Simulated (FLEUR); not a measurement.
# BaO under changes of volume

One of the cells (20.797 Å³/atom); the others are scaled copies at fixed shape and fractional positions:

```xyz
2
Lattice="0.0000 2.7500 2.7500 2.7500 0.0000 2.7500 2.7500 2.7500 0.0000" Properties=species:S:1:pos:R:3 pbc="T T T"
Ba    0.0000    0.0000    0.0000
O     2.7500    2.7500    2.7500
```

| Quantity | Value |
| --- | --- |
| Program | FLEUR MaX-R8.1 (later development tree) |
| Functional | LDA |
| Potentials or basis | all-electron |
| Basis | FLAPW |
| Kmax | 4.1 1/bohr |
| k mesh | 8 × 8 × 8 |
| Occupations | fermi-dirac, width 0.05 eV |
| Spin | no spin polarisation |

```csv
volume (Å³/atom),energy over the lowest point (meV/atom),gap on the mesh (eV)
19.549,?,?
19.965,0.00,1.67
20.797,6.84,1.83
21.629,28.80,1.97
22.045,44.42,2.03
```

Question: What does the run at 19.549 Å³/atom give?

Answer: Energy over the lowest point 3.45 meV/atom; gap on the mesh 1.57 eV.

Worked out: A Birch-Murnaghan fit of order 2 (a polynomial in V^(-2/3)) to the other rows has its minimum at 20.04 Å³/atom with B0 = V·E''(V) = 84 GPa. It gives 3.24 meV/atom at 19.549 Å³/atom, against the run's 3.45. A straight line through the other rows of the gap, of slope 3.64 eV per unit of ln V (its deformation potential), extrapolates to 1.60 eV, against the run's 1.57.

Energies are extrapolated to zero smearing.

Caveats: spin-orbit coupling is left out, which moves the levels of the heavy elements.

A mesh can miss the band edges.

Run times: 5 timed runs behind this (LDA equation of state; inputs of 2 atoms) took 29 to 37 s of wall time each (median 30 s), on one thread of Intel Xeon Platinum 8259CL (Skylake/Cascade Lake). Launch command: `inpgen -f crystal.txt -profile fastHighL; fleur_MPI`. The hosts were shared with other jobs.
